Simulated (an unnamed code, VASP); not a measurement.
**Cross-check of Al36N36O (start site: O_i (void)) between VASP and the unnamed code**

Aim: how closely do two programs agree when they are given the same cell, functional and k mesh? Of the first pair: The structure shown is the start of the unnamed-code relaxation below; VASP solves that cell, so the two are compared at the walk's first step.

Main program and level: unnamed code; plane waves, with VASP 6.6.1 beside it; r2SCAN.

### 1. The starting structure

The cell holds 73 atoms: 36 Al, 36 N and 1 O. Cell: a = 9.320 Å, b = 9.320 Å, c = 9.956 Å, α = 90.0°, β = 90.0°, γ = 120.0°. It derives from AlN (AlN (P6_3mc)). Nearest the centre at fractional (0.667, 0.667, 0.345): O73 at 0.05 Å, Al33 at 2.00 Å, Al17 at 2.01 Å, N53 at 2.04 Å, N69 at 2.05 Å, N57 at 2.07 Å, Al21 at 2.07 Å, N54 at 2.32 Å. The cell carries charge −1.

Structure file:

```cif
data_structure
_symmetry_space_group_name_H-M 'P 1'
_symmetry_Int_Tables_number 1
_cell_length_a 9.3196
_cell_length_b 9.3196
_cell_length_c 9.9565
_cell_angle_alpha 90.000
_cell_angle_beta 90.000
_cell_angle_gamma 120.000
_cell_volume 748.91
loop_
_atom_site_label
_atom_site_type_symbol
_atom_site_fract_x
_atom_site_fract_y
_atom_site_fract_z
_atom_site_occupancy
Al1 Al 0.22150 0.10553 0.24861 1
Al2 Al 0.11326 0.22571 0.49547 1
Al3 Al 0.22024 0.10504 0.74941 1
Al4 Al 0.11380 0.22836 0.00019 1
Al5 Al 0.21687 0.44212 0.25211 1
Al6 Al 0.10851 0.55909 0.49908 1
Al7 Al 0.22640 0.44786 0.75309 1
Al8 Al 0.10526 0.55418 0.00040 1
Al9 Al 0.22116 0.77596 0.25440 1
Al10 Al 0.11143 0.89404 0.50141 1
Al11 Al 0.22715 0.77878 0.74689 1
Al12 Al 0.10628 0.88800 0.99681 1
Al13 Al 0.55764 0.10720 0.25053 1
Al14 Al 0.44107 0.21889 0.49568 1
Al15 Al 0.55428 0.10733 0.74566 1
Al16 Al 0.44243 0.21994 0.00420 1
Al17 Al 0.55381 0.44836 0.24782 1
Al18 Al 0.44343 0.56022 0.49852 1
Al19 Al 0.55788 0.44648 0.75419 1
Al20 Al 0.43883 0.55376 0.00151 1
Al21 Al 0.55487 0.78064 0.24561 1
Al22 Al 0.44744 0.89475 0.49799 1
Al23 Al 0.55515 0.78048 0.74539 1
Al24 Al 0.44131 0.88740 0.00393 1
Al25 Al 0.89284 0.11605 0.25230 1
Al26 Al 0.77402 0.21730 0.50240 1
Al27 Al 0.88658 0.11492 0.74924 1
Al28 Al 0.78157 0.22832 0.99906 1
Al29 Al 0.89226 0.44164 0.24935 1
Al30 Al 0.78289 0.56112 0.49929 1
Al31 Al 0.88896 0.43916 0.75021 1
Al32 Al 0.78152 0.55519 0.99619 1
Al33 Al 0.88687 0.77451 0.25385 1
Al34 Al 0.77641 0.88480 0.50332 1
Al35 Al 0.88387 0.77621 0.74679 1
Al36 Al 0.78370 0.89329 0.00018 1
N37 N 0.21894 0.10527 0.44204 1
N38 N 0.10895 0.21667 0.18824 1
N39 N 0.22681 0.11321 0.94377 1
N40 N 0.11073 0.21993 0.69501 1
N41 N 0.22255 0.44634 0.44514 1
N42 N 0.11186 0.55153 0.18758 1
N43 N 0.22134 0.44665 0.93609 1
N44 N 0.11067 0.55205 0.69435 1
N45 N 0.21863 0.77502 0.44439 1
N46 N 0.11206 0.89359 0.19340 1
N47 N 0.21633 0.77596 0.93926 1
N48 N 0.11094 0.89128 0.68594 1
N49 N 0.55263 0.11397 0.43861 1
N50 N 0.44638 0.21851 0.19229 1
N51 N 0.55677 0.11477 0.94441 1
N52 N 0.44123 0.21740 0.68734 1
N53 N 0.54984 0.44235 0.43859 1
N54 N 0.44881 0.55522 0.19307 1
N55 N 0.56060 0.44810 0.94311 1
N56 N 0.44437 0.55371 0.68567 1
N57 N 0.55692 0.78359 0.44135 1
N58 N 0.44607 0.88591 0.18710 1
N59 N 0.56151 0.78133 0.93913 1
N60 N 0.44152 0.88693 0.69480 1
N61 N 0.89499 0.11322 0.44028 1
N62 N 0.77719 0.22095 0.18548 1
N63 N 0.88584 0.10715 0.94413 1
N64 N 0.77372 0.22061 0.69417 1
N65 N 0.89418 0.44580 0.43809 1
N66 N 0.78163 0.55553 0.19388 1
N67 N 0.88948 0.44708 0.94489 1
N68 N 0.77572 0.55926 0.68872 1
N69 N 0.89003 0.77469 0.44395 1
N70 N 0.78109 0.89160 0.18627 1
N71 N 0.89488 0.78034 0.93917 1
N72 N 0.77329 0.88806 0.68720 1
O73 O 0.67118 0.66525 0.34479 1
```

### 2. The unnamed code: relaxation, r2SCAN

The unnamed code runs on its PAW soft_1 files.

The two programs are compared at the cell with which this relaxation starts, whose forces are those of its first step.

input.yaml reads:

```yaml
crystal:
  lattice:
    - [9.31956554, 9.0e-08, 0.0]
    - [-4.65978284, 8.07098046, 0.0]
    - [0.0, 0.0, 9.95647772]
  atoms:
    - { symbol: Al, position: [0.22222222, 0.11111111, 0.24960167] }
    - { symbol: Al, position: [0.11111111, 0.22222222, 0.49960167] }
    - { symbol: "N", position: [0.22222222, 0.11111111, 0.44039833] }
    - { symbol: "N", position: [0.11111111, 0.22222222, 0.19039833] }
    - { symbol: Al, position: [0.22222222, 0.11111111, 0.74960167] }
    - { symbol: Al, position: [0.11111111, 0.22222222, 0.99960167] }
    - { symbol: "N", position: [0.22222222, 0.11111111, 0.94039833] }
    - { symbol: "N", position: [0.11111111, 0.22222222, 0.69039833] }
    - { symbol: Al, position: [0.22222222, 0.44444444, 0.24960167] }
    - { symbol: Al, position: [0.11111111, 0.55555556, 0.49960167] }
    - { symbol: "N", position: [0.22222222, 0.44444444, 0.44039833] }
    - { symbol: "N", position: [0.11111111, 0.55555556, 0.19039833] }
    - { symbol: Al, position: [0.22222222, 0.44444444, 0.74960167] }
    - { symbol: Al, position: [0.11111111, 0.55555556, 0.99960167] }
    - { symbol: "N", position: [0.22222222, 0.44444444, 0.94039833] }
    - { symbol: "N", position: [0.11111111, 0.55555556, 0.69039833] }
    - { symbol: Al, position: [0.22222222, 0.77777778, 0.24960167] }
    - { symbol: Al, position: [0.11111111, 0.88888889, 0.49960167] }
    - { symbol: "N", position: [0.22222222, 0.77777778, 0.44039833] }
    - { symbol: "N", position: [0.11111111, 0.88888889, 0.19039833] }
    - { symbol: Al, position: [0.22222222, 0.77777778, 0.74960167] }
    - { symbol: Al, position: [0.11111111, 0.88888889, 0.99960167] }
    - { symbol: "N", position: [0.22222222, 0.77777778, 0.94039833] }
    - { symbol: "N", position: [0.11111111, 0.88888889, 0.69039833] }
    - { symbol: Al, position: [0.55555556, 0.11111111, 0.24960167] }
    - { symbol: Al, position: [0.44444444, 0.22222222, 0.49960167] }
    - { symbol: "N", position: [0.55555556, 0.11111111, 0.44039833] }
    - { symbol: "N", position: [0.44444444, 0.22222222, 0.19039833] }
    - { symbol: Al, position: [0.55555556, 0.11111111, 0.74960167] }
    - { symbol: Al, position: [0.44444444, 0.22222222, 0.99960167] }
    - { symbol: "N", position: [0.55555556, 0.11111111, 0.94039833] }
    - { symbol: "N", position: [0.44444444, 0.22222222, 0.69039833] }
    - { symbol: Al, position: [0.55555556, 0.44444444, 0.24960167] }
    - { symbol: Al, position: [0.44444444, 0.55555556, 0.49960167] }
    - { symbol: "N", position: [0.55555556, 0.44444444, 0.44039833] }
    - { symbol: "N", position: [0.44444444, 0.55555556, 0.19039833] }
    - { symbol: Al, position: [0.55555556, 0.44444444, 0.74960167] }
    - { symbol: Al, position: [0.44444444, 0.55555556, 0.99960167] }
    - { symbol: "N", position: [0.55555556, 0.44444444, 0.94039833] }
    - { symbol: "N", position: [0.44444444, 0.55555556, 0.69039833] }
    - { symbol: Al, position: [0.55555556, 0.77777778, 0.24960167] }
    - { symbol: Al, position: [0.44444444, 0.88888889, 0.49960167] }
    - { symbol: "N", position: [0.55555556, 0.77777778, 0.44039833] }
    - { symbol: "N", position: [0.44444444, 0.88888889, 0.19039833] }
    - { symbol: Al, position: [0.55555556, 0.77777778, 0.74960167] }
    - { symbol: Al, position: [0.44444444, 0.88888889, 0.99960167] }
    - { symbol: "N", position: [0.55555556, 0.77777778, 0.94039833] }
    - { symbol: "N", position: [0.44444444, 0.88888889, 0.69039833] }
    - { symbol: Al, position: [0.88888889, 0.11111111, 0.24960167] }
    - { symbol: Al, position: [0.77777778, 0.22222222, 0.49960167] }
    - { symbol: "N", position: [0.88888889, 0.11111111, 0.44039833] }
    - { symbol: "N", position: [0.77777778, 0.22222222, 0.19039833] }
    - { symbol: Al, position: [0.88888889, 0.11111111, 0.74960167] }
    - { symbol: Al, position: [0.77777778, 0.22222222, 0.99960167] }
    - { symbol: "N", position: [0.88888889, 0.11111111, 0.94039833] }
    - { symbol: "N", position: [0.77777778, 0.22222222, 0.69039833] }
    - { symbol: Al, position: [0.88888889, 0.44444444, 0.24960167] }
    - { symbol: Al, position: [0.77777778, 0.55555556, 0.49960167] }
    - { symbol: "N", position: [0.88888889, 0.44444444, 0.44039833] }
    - { symbol: "N", position: [0.77777778, 0.55555556, 0.19039833] }
    - { symbol: Al, position: [0.88888889, 0.44444444, 0.74960167] }
    - { symbol: Al, position: [0.77777778, 0.55555556, 0.99960167] }
    - { symbol: "N", position: [0.88888889, 0.44444444, 0.94039833] }
    - { symbol: "N", position: [0.77777778, 0.55555556, 0.69039833] }
    - { symbol: Al, position: [0.88888889, 0.77777778, 0.24960167] }
    - { symbol: Al, position: [0.77777778, 0.88888889, 0.49960167] }
    - { symbol: "N", position: [0.88888889, 0.77777778, 0.44039833] }
    - { symbol: "N", position: [0.77777778, 0.88888889, 0.19039833] }
    - { symbol: Al, position: [0.88888889, 0.77777778, 0.74960167] }
    - { symbol: Al, position: [0.77777778, 0.88888889, 0.99960167] }
    - { symbol: "N", position: [0.88888889, 0.77777778, 0.94039833] }
    - { symbol: "N", position: [0.77777778, 0.88888889, 0.69039833] }
    - { symbol: O, position: [0.666667, 0.666667, 0.345] }
  host:
    repeats: [3, 3, 2]
    atoms:
      - { symbol: Al, position: [0.66666667, 0.33333333, 0.49920333] }
      - { symbol: Al, position: [0.33333333, 0.66666667, 0.99920333] }
      - { symbol: "N", position: [0.66666667, 0.33333333, 0.88079667] }
      - { symbol: "N", position: [0.33333333, 0.66666667, 0.38079667] }
total_charge: -1
basis:
  ecutwfc: 500
  xc_grid: 2
hamiltonian:
  xc: r2scan
  pseudopotentials: { kind: paw, paw: { folder: soft_1 } }
kpoints:
  mp_grid: { grid: [1, 1, 1], shift: [0.25, 0.25, 0.25] }
magnetization:
  spin_polarized: true
  initial_magnetization: 1
  spin_locking: { lock_magnetization: hard }
scf:
  occupations: { method: fixed }
  max_iter: 60
output:
  forces: true
  charged_corrections:
    epsilon: [4.49, 4.49, 4.72]
    static_epsilon: [8.15, 8.15, 9.65]
    defect_position: [0.666667, 0.666667, 0.345]
relax:
  f_tol: 0.02
  max_steps: 80
  random_displacement: { amplitude: 0.05, seed: 1597 }
checkpoint:
  write: "../qm1_M1.relax.run"
  compress: false
  write_wavefunctions: true
  write_every: 100000
```

Launch:

```
$ dft run input.yaml --threads 4 --pin off --max-ram 7536MiB --backend cpu --events-out ev --progress --plain --runs-dir out
```

Numbers of over 12 decimals in the logs are rounded to 6 here.

The program printed:

```text
Warning: This run holds its total moment fixed (magnetization.spin_locking.lock_magnetization: hard) and mixes its density by anderson or broyden (scf.mixing.algorithm, typed or taken by auto). Slabs with a fixed moment have converged under broyden above another state at the same moment, at the default mixing steps and at smaller ones, and under scf.lower_state_search: standard, light or off a state that such a mixer [...]
Engine: dft, aarch64-unknown-linux-gnu
Pseudopotentials: kind: paw
Pseudopotential: Al, paw, valence charge 3, recommended cutoff 500 eV (meta_gga), soft_1/Al.paw
Pseudopotential: N, paw, valence charge 5, recommended cutoff 500 eV (meta_gga), soft_1/N.paw
Pseudopotential: O, paw, valence charge 6, recommended cutoff 500 eV (meta_gga), soft_1/O.paw
Functional definition: r2SCAN
  parameter k0 = 0.174
  parameter k1 = 0.065
  parameter a1 = 4.9479
  exchange = r2scan_x(k0 = k0, k1 = k1, a1 = a1)
  correlation = r2scan_c
Crystal: 73 atoms, lattice volume = 748.907 Å³
Basis set: ecut = 500 eV, 18913 PW (Γ), exchange–correlation on 144×144×150 points (8 copies of the dense FFT grid, shifted against one another)
Bands: 221, of which v1, the nominal top of the filled ones, is band 148 counted from 1 (147 counted from 0)
Symmetry: 1 space group operations
k-points: 1
Non-local potential: Al, projectors of the file, l = 0: 2, l = 1: 2, l = 2: 1
Non-local potential: N, projectors of the file, l = 0: 2, l = 1: 2, l = 2: 1
Non-local potential: O, projectors of the file, l = 0: 2, l = 1: 2, l = 2: 1
PAW form: soft (Blöchl's): semilocal exchange-correlation on the pseudo side does not see the compensation charge
PAW frozen core: Al, regenerated for the run's functional (the file was generated under x = pbe(κ = 0.804, μ = 0.219515), c = pbe(β = 0.066725))
PAW frozen core: N, regenerated for the run's functional (the file was generated under x = pbe(κ = 0.804, μ = 0.219515), c = pbe(β = 0.066725))
PAW frozen core: O, regenerated for the run's functional (the file was generated under x = pbe(κ = 0.804, μ = 0.219515), c = pbe(β = 0.066725))
PAW one-centre angular grid: Al, 302 points (default); XC on 160 Gauss nodes
PAW one-centre angular grid: N, 302 points (default); XC on 160 Gauss nodes
PAW one-centre angular grid: O, 302 points (default); XC on 160 Gauss nodes
Initial density: superposition of atomic densities (chi_scale 0.1, normalization cell, long waves kept (reshape's long-wave potential 0.37 eV rms))
Starting moments: Σ|m| = 1 μB on 73 of 73 sites
Initial wavefunctions: pseudopotential atomic-orbital guess
Functional: x = r2scan, c = r2scan; τ floored in thin density (d = 2e-4 eV/Å³)
SCF iter   1: F=—  HF=-34010.688993 eV  |F-HF|=—  |Δ(HF+E_count)|=         —  Δρ=6.86e-2 (↑6.65e-2 ↓6.86e-2)  dr2=1.64e2  dr2_τ=4.91e0  dr2_m=6.04e-1  M=1.000 μB ∫|m|=1.015 μB  β_m=1.20  ethr=3.10e-3  ⟨swp⟩=6.0  Hψ=1516  notcnv=0  defer=132
preconditioner: auto → Resta (q_TF=auto, 2.336 Å⁻¹)  ε∞=3.3  [insulator: Δε(μ)=0.114 eV  Ē_g=15.205 eV  n_scr=162 (ndim 8)  ℏωp=23.3 eV  f_vac=0.000  ε∞_Penn≈3.3]
spin=Collinear: Resta preconditioning applied to the charge; magnetization (m = ρ↑ − ρ↓) channel mixes plain (no charge-response kernel on spin).
SCF iter   2: F=—  HF=-33979.095016 eV  |F-HF|=—  |Δ(HF+E_count)|=    3.16e1  Δρ=3.51e-2 (↑3.51e-2 ↓3.48e-2)  dr2=4.45e1  dr2_τ=3.74e-1  dr2_m=4.76e-3  M=1.000 μB ∫|m|=1.122 μB  β_m=1.20  ethr=3.10e-3  ⟨swp⟩=3.0  Hψ=767  notcnv=0  defer=141  κ⁻¹=1.0e0(r=1)
SCF iter   3: F=—  HF=-33975.114215 eV  |F-HF|=—  |Δ(HF+E_count)|=    3.98e0  Δρ=1.78e-2 (↑1.78e-2 ↓1.78e-2)  dr2=5.97e0  dr2_τ=6.22e-2  dr2_m=2.86e-3  M=1.000 μB ∫|m|=1.157 μB  β_m=1.20  ethr=3.10e-3  ⟨swp⟩=2.0  Hψ=759  notcnv=0  defer=138  κ⁻¹=6.4e-2(r=2)
SCF iter   4: F=—  HF=-33975.760062 eV  |F-HF|=—  |Δ(HF+E_count)|=   6.46e-1  Δρ=1.17e-2 (↑1.17e-2 ↓1.17e-2)  dr2=2.07e0  dr2_τ=3.02e-2  dr2_m=1.13e-3  M=1.000 μB ∫|m|=1.156 μB  β_m=1.20  ethr=2.02e-3  ⟨swp⟩=2.0  Hψ=463  notcnv=0  defer=142  κ⁻¹=6.9e-3(r=3)
SCF iter   5: F=—  HF=-33975.947211 eV  |F-HF|=—  |Δ(HF+E_count)|=   1.87e-1  Δρ=2.17e-3 (↑1.92e-3 ↓2.17e-3)  dr2=7.37e-2  dr2_τ=1.45e-3  dr2_m=1.06e-3  M=1.000 μB ∫|m|=1.156 μB  β_m=1.20  ethr=7.01e-4  ⟨swp⟩=2.5  Hψ=462  notcnv=0  defer=141  κ⁻¹=3.5e-4(r=4)
[...]
k-point 0 ↓: bands = [... 144 lower, 6.7907, 7.4794, 7.5907, 8.5258, 12.9581, 13.0138, 13.0961, 13.2242, ... 69 higher]
--- Relaxed structure (9 steps of the walk, 9 accepted, 0 SCFs on fresh bases) ---
  F+E_penalty+E_count = -33980.71851007 eV   max|allowed force component| = 1.890e-2 eV/Å
  atoms:
    - { symbol: Al, position: [0.222782, 0.111245, 0.250518] }
    - { symbol: Al, position: [0.111359, 0.221744, 0.499367] }
    - { symbol: N, position: [0.222913, 0.111729, 0.441651] }
    - { symbol: N, position: [0.110516, 0.221433, 0.191020] }
    - { symbol: Al, position: [0.222579, 0.111575, 0.753163] }
    - { symbol: Al, position: [0.110490, 0.222302, 1.000525] }
    - { symbol: N, position: [0.222185, 0.111481, 0.943227] }
    - { symbol: N, position: [0.111595, 0.221438, 0.689660] }
    - { symbol: Al, position: [0.219743, 0.442842, 0.249238] }
    - { symbol: Al, position: [0.111676, 0.556684, 0.499176] }
    - { symbol: N, position: [0.221985, 0.444561, 0.440698] }
    - { symbol: N, position: [0.111309, 0.554891, 0.191245] }
    - { symbol: Al, position: [0.220888, 0.443761, 0.748525] }
    - { symbol: Al, position: [0.110634, 0.554385, 1.000735] }
    - { symbol: N, position: [0.218748, 0.442659, 0.937045] }
    - { symbol: N, position: [0.111972, 0.556616, 0.689525] }
    - { symbol: Al, position: [0.222283, 0.777901, 0.250664] }
    - { symbol: Al, position: [0.116420, 0.891909, 0.503979] }
    - { symbol: N, position: [0.222348, 0.778883, 0.441714] }
    - { symbol: N, position: [0.109178, 0.887627, 0.193021] }
    - { symbol: Al, position: [0.222167, 0.777791, 0.753502] }
    - { symbol: Al, position: [0.109395, 0.887975, 1.002920] }
    - { symbol: N, position: [0.221814, 0.777452, 0.943485] }
    - { symbol: N, position: [0.114507, 0.890586, 0.694134] }
    - { symbol: Al, position: [0.555358, 0.111377, 0.250592] }
    - { symbol: Al, position: [0.442894, 0.219279, 0.502935] }
    - { symbol: N, position: [0.554875, 0.111878, 0.441660] }
    - { symbol: N, position: [0.446375, 0.225390, 0.193085] }
    - { symbol: Al, position: [0.555683, 0.111659, 0.753258] }
    - { symbol: Al, position: [0.445546, 0.224325, 1.003113] }
    - { symbol: N, position: [0.555631, 0.111571, 0.943324] }
    - { symbol: N, position: [0.443625, 0.220205, 0.693358] }
    - { symbol: Al, position: [0.562103, 0.456577, 0.251011] }
    - { symbol: Al, position: [0.444993, 0.556938, 0.501582] }
    - { symbol: N, position: [0.551915, 0.437814, 0.450545] }
    - { symbol: N, position: [0.428901, 0.547751, 0.179341] }
    - { symbol: Al, position: [0.555342, 0.443901, 0.748705] }
    - { symbol: Al, position: [0.441679, 0.554296, 0.994948] }
    - { symbol: N, position: [0.555321, 0.444292, 0.938215] }
    - { symbol: N, position: [0.443563, 0.554985, 0.692052] }
    - { symbol: Al, position: [0.558117, 0.772404, 0.254054] }
    - { symbol: Al, position: [0.441804, 0.892160, 0.504305] }
    - { symbol: N, position: [0.549503, 0.783393, 0.452139] }
    - { symbol: N, position: [0.445684, 0.887840, 0.193101] }
    - { symbol: Al, position: [0.554777, 0.778516, 0.748220] }
    - { symbol: Al, position: [0.445275, 0.888058, 1.002929] }
    - { symbol: N, position: [0.554711, 0.778088, 0.937820] }
    - { symbol: N, position: [0.443071, 0.890685, 0.694424] }
[...]
- { symbol: Al, position: [0.890076, 0.442722, 0.248995] }
    - { symbol: Al, position: [0.778495, 0.556463, 0.501762] }
    - { symbol: N, position: [0.888805, 0.444469, 0.440630] }
    - { symbol: N, position: [0.786487, 0.547512, 0.179160] }
    - { symbol: Al, position: [0.889740, 0.443628, 0.748483] }
    - { symbol: Al, position: [0.779563, 0.554000, 0.995045] }
    - { symbol: N, position: [0.890410, 0.442536, 0.936858] }
    - { symbol: N, position: [0.778694, 0.554829, 0.692130] }
    - { symbol: Al, position: [0.880165, 0.771572, 0.253092] }
    - { symbol: Al, position: [0.776633, 0.887180, 0.501090] }
    - { symbol: N, position: [0.899153, 0.782992, 0.451974] }
    - { symbol: N, position: [0.784801, 0.901903, 0.179682] }
    - { symbol: Al, position: [0.890257, 0.778370, 0.748294] }
    - { symbol: Al, position: [0.778313, 0.889924, 0.994591] }
    - { symbol: N, position: [0.889473, 0.777933, 0.937894] }
    - { symbol: N, position: [0.778231, 0.889306, 0.691875] }
    - { symbol: O, position: [0.667747, 0.668784, 0.310502] }
```

The job ended after 4.8 min (4 threads of Arm Neoverse V1, shared host; peak memory 2.7 GiB).

[end of part 1 of 2]

[Lines on the potential files, build, host, timing and source positions are cut from VASP's logs without a mark.]

[Logs are printed without paths, hosts, clocks, repeated set-up lines and the standing remarks that a program may print on its own settings, such as how far it seeks lower states.]

[Hosts, paths, dates, database ids (printed as entryN), source tags and the programs' standing remarks are cut or masked in the printed files.]

[VASP runs that did not converge can be left out without a line of their own.]
